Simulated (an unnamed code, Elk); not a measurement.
## LiAg: levels with and without spin–orbit coupling

```
Li Ag
1.0
     3.16800    0.00000    0.00000
     0.00000    3.16800    0.00000
     0.00000    0.00000    3.16800
Li Ag
1 1
Direct
  0.00000 0.00000 0.00000
  0.50000 0.50000 0.50000
```

Atom numbers follow the list: Li1, Ag2.

The conventional cell has a = 3.168 Å, b = 3.168 Å, c = 3.168 Å, α = 90.00°, β = 90.00°, γ = 90.00°. Li (atom 1) is surrounded by 8 Ag at 2.74 Å. Ag (atom 2) has 8 Li at 2.74 Å as nearest neighbours.

The cell is COD entry 9008815, as deposited and not checked against the literature; nothing was relaxed.

All numbers are computed: DFT, PBE, all-electron APW+lo, Dirac cores, scalar-relativistic bands (Elk 11.2.3 with local patches); DFT, PBE, all-electron APW+lo, Dirac cores, scalar-relativistic bands with second-variational spin-orbit coupling (Elk 11.2.3 with local patches).

Settings: a Γ-centred 9×9×9 k mesh, Fermi–Dirac smearing of 0.0544 eV, R·Kmax = 8 on the mean sphere radius, lmax = 10, no spin polarisation; the unnamed code's LAPW agrees with Elk's plain run of this crystal in finding no gap (where the two part, Elk's levels and gaps are left out).

Levels between -6 and 4 eV, each run counted from its own valence-band top where it has a gap, else its Fermi level. Scalar levels are listed once for both spins; with the coupling every spinor state is counted. Levels near the edges of the range can cross them.

(1) At Γ (0.000, 0.000, 0.000) the scalar-relativistic levels are -5.33 (×2), -3.94 (×3). What are they with spin–orbit coupling?

(2) At R (0.500, 0.500, 0.500) the scalar-relativistic levels are -5.34 (×3), -3.45 (×2). What are they with spin–orbit coupling?

(3) At X (0.000, 0.500, 0.000) the scalar-relativistic levels are -5.42, -5.16, -4.47 (×2), -3.89, -1.68, -1.38. What are they with spin–orbit coupling?

Results:

(1) -5.40 (×4), -4.02 (×4), -3.72 (×2).

(2) -5.48 (×4), -5.16 (×2), -3.43 (×4).

(3) -5.47 (×2), -5.24 (×2), -4.56 (×2), -4.37 (×2), -3.83 (×2), -1.68 (×2), -1.38 (×2).

Wall time with 2 atoms in the input: unnamed code, 15 s, on one thread (processor not recorded). The unnamed code was a development build.
